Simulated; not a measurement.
# Li3As: further runs on the relaxed cell, part 3 of 3

The task, for Li3As: relax it again with other functionals.

DFT PBE, scalar-relativistic, plane waves, PAW. Steps at another level of theory say so in their titles or inputs.

## 4. Relaxing with LDA

Contents of input.yaml:

```yaml
crystal:
  lattice:
    - [4.364316628, 0.0, 0.0]
    - [-2.182158314, 3.77960907, 0.0]
    - [0.0, 0.0, 7.7918538618]
  atoms:
    - { symbol: Li, position: [0.0, 0.0, 0.25] }
    - { symbol: Li, position: [0.0, 0.0, 0.75] }
    - { symbol: Li, position: [0.3333333333, 0.6666666667, 0.5846324291] }
    - { symbol: Li, position: [0.6666666667, 0.3333333333, 0.0846324291] }
    - { symbol: Li, position: [0.3333333333, 0.6666666667, 0.9153675709] }
    - { symbol: Li, position: [0.6666666667, 0.3333333333, 0.4153675709] }
    - { symbol: As, position: [0.3333333333, 0.6666666667, 0.25] }
    - { symbol: As, position: [0.6666666667, 0.3333333333, 0.75] }
basis:
  ecutwfc: 420
kpoints:
  mp_grid: { grid: [9, 9, 4] }
hamiltonian:
  xc: lda
scf:
  occupations: { method: gaussian, width: 0.02 }
output:
  forces: true
  stress: true
  eigenvalues: true
  write_density: true
  write_potential: true
  elf: true
  volumetric_format: npy
relax:
  adjacent_minimum: "off"
  f_tol: 0.005
  max_steps: 50
  cell: { stress_tol: 0.05 }
```

On the command line:

```
> dft run input.yaml --threads 2 --pin off --max-ram 5120MiB --backend cpu --events-out ev --progress --plain --runs-dir out
```

Log:

```text
Warning: RAYON_NUM_THREADS=2 ignored (pool sized by the plan → 2); use --threads N
Engine: dft, aarch64-unknown-linux-gnu
Pseudopotentials: kind: paw
Pseudopotential: Li, paw, valence charge 3, recommended cutoff 420 eV (normal), Li.paw
Pseudopotential: As, paw, valence charge 15, recommended cutoff 420 eV (normal), As.paw
Functional definition: SPW92
  exchange = slater_x
  correlation = pw_c
Crystal: 8 atoms, lattice volume = 128.530 Å³
Basis set: ecut = 420 eV, 2517 PW (Γ)
Bands: 32, of which v1, the nominal top of the filled ones, is band 24 counted from 1 (23 counted from 0)
Symmetry: 24 space group operations
Space group: P63/mmc (ITA 194), of the structure as read, at distance tolerance 5.0e-5 Å
k-points: 36 of 324
Non-local potential: Li, projectors of the file, l = 0: 3, l = 1: 2, l = 2: 1
Non-local potential: As, projectors of the file, l = 0: 2, l = 1: 2, l = 2: 3, l = 3: 1
PAW form: soft (Blöchl's): semilocal exchange-correlation on the pseudo side does not see the compensation charge
PAW frozen core: As, regenerated for the run's functional, and the local potential with it (the file was generated under x = pbe(κ = 0.804, μ = 0.2195149727645171), c = pbe(β = 0.06672455060314922))
PAW one-centre angular grid: Li, 110 points (default); XC on 64 Gauss nodes
PAW one-centre angular grid: As, 590 points (default); XC on 64 Gauss nodes
Initial density: superposition of atomic densities (neutral atoms: chi_scale 0, normalization atom), corrected by the library's trained network
Initial wavefunctions: pseudopotential atomic-orbital guess
Functional: x = slater, c = lda
SCF iter   1: F=—  HF=-10763.278762 eV  |F-HF|=—  |Δ(HF+E_count)|=         —  Δρ=5.60e-3  dr2=1.51e-2  ethr=1.77e-3  ⟨swp⟩=5.9  Hψ=4768  notcnv=0
preconditioner: auto → Resta (q_TF=auto, 2.315 Å⁻¹)  ε∞=3.6  [insulator: Δε(μ)=0.628 eV  Ē_g=8.122 eV  σ=0.020 eV  W_gap=1.00  n_scr=22 (ndim 8)  ℏωp=13.1 eV  f_vac=0.000  D(μ)=0.00/eV (n_scr^D=0)  ε∞_Penn≈3.6]
SCF iter   2: F=—  HF=-10763.253284 eV  |F-HF|=—  |Δ(HF+E_count)|=   2.55e-2  Δρ=2.56e-3  dr2=3.37e-3  ethr=3.14e-5  ⟨swp⟩=2.0  Hψ=2500  notcnv=0  defer=92
SCF iter   3: F=—  HF=-10763.248794 eV  |F-HF|=—  |Δ(HF+E_count)|=   4.49e-3  Δρ=4.50e-4  dr2=2.33e-4  ethr=7.03e-6  ⟨swp⟩=2.0  Hψ=2102  notcnv=0  defer=92
SCF iter   4: F=—  HF=-10763.248792 eV  |F-HF|=—  |Δ(HF+E_count)|=   2.32e-6  Δρ=7.71e-5  dr2=1.79e-5  ethr=4.85e-7  ⟨swp⟩=2.0  Hψ=1420  notcnv=0  defer=92
SCF iter   5: F=—  HF=-10763.248784 eV  |F-HF|=—  |Δ(HF+E_count)|=   8.38e-6  Δρ=2.51e-5  dr2=8.92e-7  ethr=3.72e-8  ⟨swp⟩=2.0  Hψ=1708  notcnv=0  defer=92
SCF iter   6: F=—  HF=-10763.248783 eV  |F-HF|=—  |Δ(HF+E_count)|=   2.83e-7  Δρ=1.09e-5  dr2=1.33e-7  ethr=2.08e-10  ⟨swp⟩=11.1  Hψ=7345  notcnv=0
SCF iter   7: F=-10763.248784 eV  HF=-10763.248784 eV  |F-HF|=6.55e-10  |Δ(HF+E_count)|=   6.09e-8  Δρ=1.33e-6  dr2=3.29e-9  ethr=2.08e-10  ⟨swp⟩=6.0  Hψ=5038  notcnv=0
SCF 1 converged in 7 iterations: F = -10763.248784 eV  dr2 = 3.29e-9
relax step   1: F+E_penalty+E_count = -10763.24878355 eV  Δ(F+E_penalty+E_count) = +0.000e0 eV  max|allowed force component| = 3.633e-3 eV/Å  Δτ_max = 0.0000 Å  P = -2.571 GPa  Ω = 128.530 Å³  (7 SCF iters, dr2 threshold 1.00e-7 eV, accepted)
Crystal: 8 atoms, lattice volume = 119.053 Å³
Basis set: ecut = 420 eV, 2311 PW (Γ)
Initial density: handed on by an earlier stage of this run
Initial wavefunctions: those handed on with the density
iter 1 solved again at ethr=1.01e-5 eV; its pass at ethr=3.10e-3 eV (dr2=4.87e-3 eV) is discarded
SCF iter   1: F=—  HF=-10763.329528 eV  |F-HF|=—  |Δ(HF+E_count)|=         —  Δρ=1.75e-3  dr2=4.94e-3  ethr=1.01e-5  ⟨swp⟩=2.2  Hψ=5573  notcnv=0
preconditioner: auto → Resta (q_TF=auto, 2.345 Å⁻¹)  ε∞=3.6  [insulator: Δε(μ)=0.474 eV  Ē_g=8.424 eV  σ=0.020 eV  W_gap=1.00  n_scr=22 (ndim 8)  ℏωp=13.6 eV  f_vac=0.000  D(μ)=0.00/eV (n_scr^D=0)  ε∞_Penn≈3.6]
SCF iter   2: F=—  HF=-10763.328484 eV  |F-HF|=—  |Δ(HF+E_count)|=   1.04e-3  Δρ=1.02e-3  dr2=1.98e-3  ethr=1.01e-5  ⟨swp⟩=2.0  Hψ=1328  notcnv=0
SCF iter   3: F=—  HF=-10763.327975 eV  |F-HF|=—  |Δ(HF+E_count)|=   5.08e-4  Δρ=1.41e-4  dr2=4.41e-5  ethr=4.13e-6  ⟨swp⟩=2.0  Hψ=1601  notcnv=0
SCF iter   4: F=—  HF=-10763.327970 eV  |F-HF|=—  |Δ(HF+E_count)|=   5.54e-6  Δρ=6.63e-5  dr2=7.95e-6  ethr=9.20e-8  ⟨swp⟩=2.1  Hψ=1770  notcnv=0
SCF iter   5: F=—  HF=-10763.327966 eV  |F-HF|=—  |Δ(HF+E_count)|=   3.95e-6  Δρ=2.25e-5  dr2=8.17e-7  ethr=1.66e-8  ⟨swp⟩=2.0  Hψ=1800  notcnv=0
SCF iter   6: F=-10763.327966 eV  HF=-10763.327966 eV  |F-HF|=3.25e-9  |Δ(HF+E_count)|=   1.75e-7  Δρ=4.11e-6  dr2=2.50e-8  ethr=1.67e-9  ⟨swp⟩=8.0  Hψ=6636  notcnv=0
SCF 2 converged in 6 iterations: F = -10763.327966 eV  dr2 = 2.50e-8
relax step   2: F+E_penalty+E_count = -10763.32796593 eV  Δ(F+E_penalty+E_count) = -7.918e-2 eV  max|allowed force component| = 1.949e-2 eV/Å  Δτ_max = 0.0011 Å  P = +0.091 GPa  Ω = 119.053 Å³  energy of the carried Pulay correction = +7.989e-4 eV  (6 SCF iters, dr2 threshold 8.00e-7 eV, accepted)
Crystal: 8 atoms, lattice volume = 119.279 Å³
Basis set: ecut = 420 eV, 2323 PW (Γ)
iter 1 solved again at ethr=1.31e-7 eV; its pass at ethr=3.10e-3 eV (dr2=6.31e-5 eV) is discarded
SCF iter   1: F=—  HF=-10763.328071 eV  |F-HF|=—  |Δ(HF+E_count)|=         —  Δρ=2.23e-4  dr2=6.36e-5  ethr=1.31e-7  ⟨swp⟩=2.1  Hψ=5583  notcnv=0
preconditioner: auto → Resta (q_TF=auto, 2.344 Å⁻¹)  ε∞=3.6  [insulator: Δε(μ)=0.489 eV  Ē_g=8.418 eV  σ=0.020 eV  W_gap=1.00  n_scr=22 (ndim 8)  ℏωp=13.6 eV  f_vac=0.000  D(μ)=0.00/eV (n_scr^D=0)  ε∞_Penn≈3.6]
SCF iter   2: F=—  HF=-10763.328060 eV  |F-HF|=—  |Δ(HF+E_count)|=   1.11e-5  Δρ=1.22e-4  dr2=2.09e-5  ethr=1.31e-7  ⟨swp⟩=1.0  Hψ=1152  notcnv=0
SCF iter   3: F=—  HF=-10763.328051 eV  |F-HF|=—  |Δ(HF+E_count)|=   9.03e-6  Δρ=1.10e-5  dr2=2.03e-7  ethr=4.35e-8  ⟨swp⟩=2.1  Hψ=1478  notcnv=0
SCF iter   4: F=-10763.328051 eV  HF=-10763.328051 eV  |F-HF|=1.59e-8  |Δ(HF+E_count)|=   2.27e-7  Δρ=6.45e-6  dr2=4.62e-8  ethr=1.28e-10  ⟨swp⟩=8.1  Hψ=6902  notcnv=0
SCF 3 converged in 4 iterations: F = -10763.328051 eV  dr2 = 4.62e-8
relax step   3: F+E_penalty+E_count = -10763.32805102 eV  Δ(F+E_penalty+E_count) = -8.509e-5 eV  max|allowed force component| = 1.809e-2 eV/Å  Δτ_max = 0.0067 Å  P = -0.008 GPa  Ω = 119.279 Å³  energy of the carried Pulay correction = +7.788e-4 eV  (4 SCF iters, dr2 threshold 6.13e-8 eV, accepted)
Crystal: 8 atoms, lattice volume = 119.299 Å³
Basis set: ecut = 420 eV, 2335 PW (Γ)
iter 1 solved again at ethr=4.17e-8 eV; its pass at ethr=3.10e-3 eV (dr2=2.00e-5 eV) is discarded
SCF iter   1: F=—  HF=-10763.328223 eV  |F-HF|=—  |Δ(HF+E_count)|=         —  Δρ=1.19e-4  dr2=2.01e-5  ethr=4.17e-8  ⟨swp⟩=2.0  Hψ=5415  notcnv=0
preconditioner: auto → Resta (q_TF=auto, 2.344 Å⁻¹)  ε∞=3.6  [insulator: Δε(μ)=0.477 eV  Ē_g=8.418 eV  σ=0.020 eV  W_gap=1.00  n_scr=22 (ndim 8)  ℏωp=13.6 eV  f_vac=0.000  D(μ)=0.00/eV (n_scr^D=0)  ε∞_Penn≈3.6]
SCF iter   2: F=—  HF=-10763.328218 eV  |F-HF|=—  |Δ(HF+E_count)|=   4.68e-6  Δρ=6.37e-5  dr2=6.50e-6  ethr=4.17e-8  ⟨swp⟩=1.0  Hψ=1154  notcnv=0
SCF iter   3: F=—  HF=-10763.328216 eV  |F-HF|=—  |Δ(HF+E_count)|=   2.20e-6  Δρ=6.98e-6  dr2=1.06e-7  ethr=1.35e-8  ⟨swp⟩=2.2  Hψ=1510  notcnv=0
SCF iter   4: F=-10763.328216 eV  HF=-10763.328216 eV  |F-HF|=8.85e-9  |Δ(HF+E_count)|=   1.28e-7  Δρ=3.86e-6  dr2=2.31e-8  ethr=4.85e-11  ⟨swp⟩=6.9  Hψ=5579  notcnv=0
SCF 4 converged in 4 iterations: F = -10763.328216 eV  dr2 = 2.31e-8
relax step   4: F+E_penalty+E_count = -10763.32821568 eV  Δ(F+E_penalty+E_count) = -1.647e-4 eV  max|allowed force component| = 1.290e-4 eV/Å  Δτ_max = 0.0033 Å  P = -0.004 GPa  Ω = 119.299 Å³  energy of the carried Pulay correction = +7.772e-4 eV  (4 SCF iters, dr2 threshold 2.33e-8 eV, accepted)
Initial wavefunctions: pseudopotential atomic-orbital guess (no wavefunctions were taken with the density)
iter 1 solved again at ethr=2.72e-8 eV; its pass at ethr=3.10e-3 eV (dr2=1.31e-5 eV) is discarded
SCF iter   1: F=—  HF=-10763.327489 eV  |F-HF|=—  |Δ(HF+E_count)|=         —  Δρ=3.17e-5  dr2=3.38e-7  ethr=2.72e-8  ⟨swp⟩=3.0  Hψ=7583  notcnv=0
preconditioner: auto → Resta (q_TF=auto, 2.344 Å⁻¹)  ε∞=3.6  [insulator: Δε(μ)=0.478 eV  Ē_g=8.417 eV  σ=0.020 eV  W_gap=1.00  n_scr=22 (ndim 8)  ℏωp=13.6 eV  f_vac=0.000  D(μ)=0.00/eV (n_scr^D=0)  ε∞_Penn≈3.6]
SCF iter   2: F=—  HF=-10763.327487 eV  |F-HF|=—  |Δ(HF+E_count)|=   1.90e-6  Δρ=2.15e-5  dr2=2.64e-7  ethr=7.05e-10  ⟨swp⟩=2.0  Hψ=1800  notcnv=0
SCF iter   3: F=—  HF=-10763.327487 eV  |F-HF|=—  |Δ(HF+E_count)|=   2.68e-8  Δρ=8.40e-6  dr2=3.21e-8  ethr=5.49e-10  ⟨swp⟩=2.0  Hψ=1404  notcnv=0
SCF iter   4: F=—  HF=-10763.327487 eV  |F-HF|=—  |Δ(HF+E_count)|=   1.58e-8  Δρ=1.34e-6  dr2=1.28e-9  ethr=6.69e-11  ⟨swp⟩=2.0  Hψ=1512  notcnv=0
SCF iter   5: F=-10763.327487 eV  HF=-10763.327487 eV  |F-HF|=3.64e-12  |Δ(HF+E_count)|=  5.24e-10  Δρ=1.43e-7  dr2=3.61e-11  ethr=1.00e-12  ⟨swp⟩=3.5  Hψ=4956  notcnv=0
SCF 5 converged in 5 iterations: F = -10763.327487 eV  dr2 = 3.61e-11
relax step   5: F+E_penalty+E_count = -10763.32748696 eV  Δ(F+E_penalty+E_count) = +7.287e-4 eV  max|allowed force component| = 1.506e-4 eV/Å  Δτ_max = 0.0000 Å  P = -0.006 GPa  Ω = 119.299 Å³  stress off target by 6.97e-3 GPa  SCF on the basis re-selected at this cell (its energy is not comparable with the rows above)  (5 SCF iters)
basis re-selected at this cell: Δ(F+E_penalty+E_count) = +7.287e-4 eV, ΔP = -0.002 GPa vs the last step (what re-selecting the basis moved, of the pressure what is left beyond the Pulay correction that the steps carried, after the strain that the cell walked since its last selection, with what the two solves' SCF thresholds leave and, on support functions, any second-order correction that the steps lacked; it is no measure of the basis error at this ecutwfc). This SCF's stress stands 6.97e-3 GPa from its target on what of the cell is left free (relax.cell.stress_tol is 5.00e-2 GPa) and its largest allowed force component is 1.51e-4 eV/Å (relax.f_tol is 5.00e-3 eV/Å): within both
SCF converged after 5 iterations
Free energy (F): -10763.327487 eV
Harris-Foulkes:  -10763.327487 eV  (|F-HF|=3.64e-12)
Internal energy: -10763.327487 eV  (E = F + TS)
E sigma→0 (E₀):  -10763.327487 eV
Fermi energy:    4.924910 eV
--- Per-component energies (eV) ---
  E_band       = -1053.998891
  E_kinetic    = 345.770221
  E_local      = -4906.486636  (includes V_loc(G=0)·N_el)
  E_nonlocal   = -1527.697142
  E_hartree    = 2449.184133
  E_xc         = -224.978776
  E_vxc        = -246.671777  (∫ρ·V_xc dr)
  E_paw        = -3619.914347  (= ΣΔE_a)
  E_vpaw       = 382.717866  (= ΣTr[D̂ρ^β])
  E_aug_tail   = 0.000034  (compensation charges beyond the density's cutoff)
  E_ewald      = -3283.355434
  E_core_change = 4.150460  (= ΣΔE_core)
  E_smearing   = -0.000000  (= −TS)
  E_closure    = -0.000000  (closes the sum)
  Σ components = -10763.327487   (vs F -10763.327487, Δ=0.00e0)
--- Forces (eV/Å), atoms counted from 1 ---
  atom   1  Li    -0.00000000    -0.00000000     0.00000000
  atom   2  Li    -0.00000000     0.00000000     0.00000000
  atom   3  Li     0.00000000    -0.00000000     0.00015060
  atom   4  Li     0.00000000     0.00000000     0.00015060
  atom   5  Li     0.00000000    -0.00000000    -0.00015060
  atom   6  Li    -0.00000000     0.00000000    -0.00015060
  atom   7  As     0.00000000    -0.00000000     0.00000000
  atom   8  As     0.00000000     0.00000000     0.00000000
  max |Σ_I F_I| component: 4.05e-17 eV/Å
--- Stress (GPa, compression-positive) ---
       -0.004865       0.000000       0.000000
        0.000000      -0.004865       0.000000
        0.000000       0.000000      -0.006967
  P = ⅓ Tr σ = -0.0056 GPa (-0.056 kbar)
--- Band table (eV; the first three rows and the last of 36) ---
  k-point 0: bands = ["-40.0197", "-39.9900", "-39.9892", "-39.9601", "-39.7169", "-39.7167", "-29.4625", "-29.4621", "-29.4510", "-29.4510", "-29.4508", "-29.4508", "-29.4431", "-29.4431", "-29.4431", "-29.4431", "-5.4370", "-5.0976", "1.1458", "4.0737", "4.2144", "4.2144", "4.6858", "4.6858", "6.6858", "8.3079", "8.4476", "8.4476", "8.6451", "8.7894", "8.7894", "10.2551"]
  k-point 1: bands = ["-40.0173", "-40.0010", "-39.9783", "-39.9623", "-39.7169", "-39.7168", "-29.4625", "-29.4622", "-29.4510", "-29.4510", "-29.4509", "-29.4509", "-29.4431", "-29.4431", "-29.4431", "-29.4431", "-5.3923", "-5.1531", "1.4280", "3.3194", "4.2812", "4.2812", "4.6161", "4.6161", "7.4291", "8.3398", "8.3398", "8.4749", "8.6100", "8.6100", "8.6508", "10.5578"]
  k-point 2: bands = ["-40.0108", "-40.0108", "-39.9687", "-39.9687", "-39.7168", "-39.7168", "-29.4623", "-29.4623", "-29.4509", "-29.4509", "-29.4509", "-29.4509", "-29.4431", "-29.4431", "-29.4431", "-29.4431", "-5.2781", "-5.2781", "2.2140", "2.2140", "4.4470", "4.4470", "4.4470", "4.4470", "8.0949", "8.0949", "8.3580", "8.3580", "8.3580", "8.3580", "9.8524", "9.8524"]
  k-point 35: bands = ["-40.0022", "-40.0022", "-39.9749", "-39.9749", "-39.7183", "-39.7183", "-29.4624", "-29.4624", "-29.4511", "-29.4511", "-29.4510", "-29.4510", "-29.4426", "-29.4426", "-29.4420", "-29.4420", "-4.8519", "-4.8519", "1.7477", "1.7477", "2.1885", "2.1885", "3.3414", "3.3414", "7.1489", "7.1489", "8.4032", "8.4032", "11.3831", "11.3831", "11.4340", "11.4340"]
--- Relaxed structure (4 steps of the walk, 4 accepted, 1 SCFs on fresh bases) ---
  F+E_penalty+E_count = -10763.32748696 eV   max|allowed force component| = 1.506e-4 eV/Å   (the final SCF, on the basis selected at the relaxed cell)
  cell:  # Å, volume = 119.2991 Å³
    - [4.257714736365192, 0.0, 0.0]
    - [-2.128857368182596, 3.6872891237596197, 0.0]
    - [0.0, 0.0, 7.598949347346717]
  atoms:
    - { symbol: Li, position: [-2.1772150713261368e-33, -4.415107538433899e-33, 0.24999999999999997] }
    - { symbol: Li, position: [2.2729245778960093e-33, 4.485171760010393e-33, 0.7499999999999999] }
    - { symbol: Li, position: [0.33333333333333337, 0.6666666666666667, 0.5852055498566241] }
    - { symbol: Li, position: [0.6666666666666667, 0.33333333333333337, 0.0852055498566242] }
    - { symbol: Li, position: [0.33333333333333337, 0.6666666666666667, 0.9147944501433757] }
    - { symbol: Li, position: [0.6666666666666667, 0.33333333333333337, 0.4147944501433758] }
    - { symbol: As, position: [0.33333333333333337, 0.6666666666666667, 0.24999999999999997] }
    - { symbol: As, position: [0.6666666666666667, 0.33333333333333337, 0.7499999999999999] }
```

Wall time 24 s (2 threads of Arm Neoverse V2, shared host); peak memory 0.44 GiB.

Relaxation path:

| step | E - E(step 1) (eV/cell) | largest force component (eV/Å) | pressure (GPa) | volume (Å³) |
| --- | --- | --- | --- | --- |
| 1 | 0.0000 | 0.0036 | -2.57 | 128.53 |
| 2 | -0.0792 | 0.0195 | 0.09 | 119.05 |
| 3 | -0.0793 | 0.0181 | -0.01 | 119.28 |
| 4 | -0.0794 | 0.0001 | 0.00 | 119.30 |
| 5 | -0.0787 | 0.0002 | -0.01 | 119.30 |

Step 1 is the start. Step 5 repeats the geometry before it on a plane-wave basis chosen anew for that cell, so its energy need not be comparable with the rows above.

|  | before | after | change |
| --- | --- | --- | --- |
| a (Å) | 4.364 | 4.258 | -2.4 % |
| b (Å) | 4.364 | 4.258 | -2.4 % |
| c (Å) | 7.792 | 7.599 | -2.5 % |
| volume (Å³/atom) | 16.07 | 14.91 | -7.2 % |
| shortest distance (Å) | 2.520 | 2.458 | -2.4 % |
| space group (0.01 Å) | P6_3/mmc | P6_3/mmc | same |

The run keeps the 24 symmetry operations of the start, so it could not have lowered the symmetry.

Density in a lattice plane of the grid's cell (edges 4.26 and 7.60 Å, at 0.333 of the third edge), which holds Li and As.

Ten even steps from ' ' (0.04 e/Å³) to '@' (26.91 e/Å³):
```
                            
                            
                            
                ..==--..    
                --@@##::    
                ..==--..    
                            
                            
                            
                            
                  ....      
                  ::..      
                            
                            
                            
                            
                            
                  ::..      
                  ....      
                            
```
Columns run along the first of these edges and rows up along the second, over one cell in 14 and 20 even steps from the bottom left corner. Atoms in the plane (fractional): Li at (0.67, 0.09), Li at (0.67, 0.41), As at (0.67, 0.75).

ELF in the same plane.

Ten even steps from '0' (0.01) to '9' (0.99):
```
21001245444553
42012567777776
63124677666677
64125776422567
74225776211367
64125776422567
63124677666677
42012567777776
21001245444553
11111110000001
23333100599200
45655410699401
66776530143004
67777642000035
77777653100245
67777642000035
66776530143004
45655410699401
23333100599300
11111110000001
```
Columns run along the first of these edges and rows up along the second, over one cell in 14 and 20 even steps from the bottom left corner. Atoms in the plane (fractional): Li at (0.67, 0.09), Li at (0.67, 0.41), As at (0.67, 0.75).

Both are smooth fields of the valence electrons: close to the nuclei they are not physical.

Outside the cores ELF peaks at 0.76 on the Li–As line, 1.3 Å from Li; 0.75 beside As, off the lines to its neighbours, 1.3 Å from As.

## 5. One structure, several functionals

Lengths are those of the vectors of the cell that was run.

| functional | a (Å) | b (Å) | c (Å) | volume (Å³/atom) | against the listed cell | gap on the mesh (eV) |
| --- | --- | --- | --- | --- | --- | --- |
| PBE | 4.364 | 4.364 | 7.792 | 16.07 | -1.3 % | 0.65 |
| PBEsol | 4.329 | 4.329 | 7.728 | 15.68 | -3.7 % | 0.55 |
| PBE+D3(BJ) | 4.250 | 4.250 | 7.553 | 14.77 | -9.2 % | 0.52 |
| LDA | 4.258 | 4.258 | 7.599 | 14.91 | -8.4 % | 0.48 |

## 6. Conclusions

What follows sums up all 3 parts.

The volumes rise in the order PBE+D3(BJ), LDA, PBEsol, PBE, over 8.8 %. PBE comes nearest to the reported cell (-1.3 %), which holds thermal expansion that these runs lack.
